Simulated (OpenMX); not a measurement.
Crystal: MnSe.

```
Se Mn
1.0
     0.00000    2.91000    2.91000
     2.91000    0.00000    2.91000
     2.91000    2.91000    0.00000
Se Mn
1 1
Direct
  0.75000 0.75000 0.75000
  0.00000 0.00000 0.00000
```

```yaml
Program: OpenMX 3.8.5
Task: single point
Functional: PBE
Potentials_or_basis: OpenMX 2013 PBE set, Se7.0-s3p2d2, Mn6.0-s3p2d2, grid cutoff 400 Ry
k_mesh: 9 × 9 × 9
Occupations: fermi-dirac, width 0.05 eV
Spin: collinear spin, ferromagnetic start
Starting_moments: "[0.0, 4.0] μB"
```

On this cell: pressure 3.3 GPa; largest force zero by symmetry; net moment 4.92 μB per cell; site moments Se +0.22; Mn +4.70 μB; band gap on the k mesh none (metal or under the smearing width).

The same run follows on a disturbed copy (atoms moved at random, drawn with an rms of 0.05 Å):

```
CELL_PARAMETERS angstrom
0.00000 2.91000 2.91000
2.91000 0.00000 2.91000
2.91000 2.91000 0.00000
ATOMIC_POSITIONS crystal
Se 0.74046 0.76411 0.75328
Mn 0.98277 0.00222 0.01638
```

Task: What does the disturbed cell give?

Result: The energy (extrapolated to zero smearing) moves by +5.4 meV/atom; pressure 3.5 GPa; largest force 0.352 eV/Å; net moment 4.92 μB per cell; site moments Se +0.22; Mn +4.70 μB; band gap on the k mesh none (metal or under the smearing width).

Forces on the atoms (eV/Å):
```
Se   0.032  0.087 -0.330
Mn  -0.023 -0.102  0.336
```

Caveats: the basis of atomic orbitals isn't converged, which shifts pressures, moduli and gaps; a cell with one magnetic atom can't hold antiferromagnetic order, which such compounds often take; semilocal functionals often make such compounds metallic where correlation or magnetic order opens a gap, which also shifts bond lengths.

Cost: of two timed runs behind this (PBE single point; inputs of 2 atoms), the shorter needed 2.1 min of wall time and the longer 2.2 min, on one thread of Arm Neoverse V2. Launch command: `openmx MnSe.dat -nt 1 > MnSe.std`. The hosts were shared, so the times are rough.
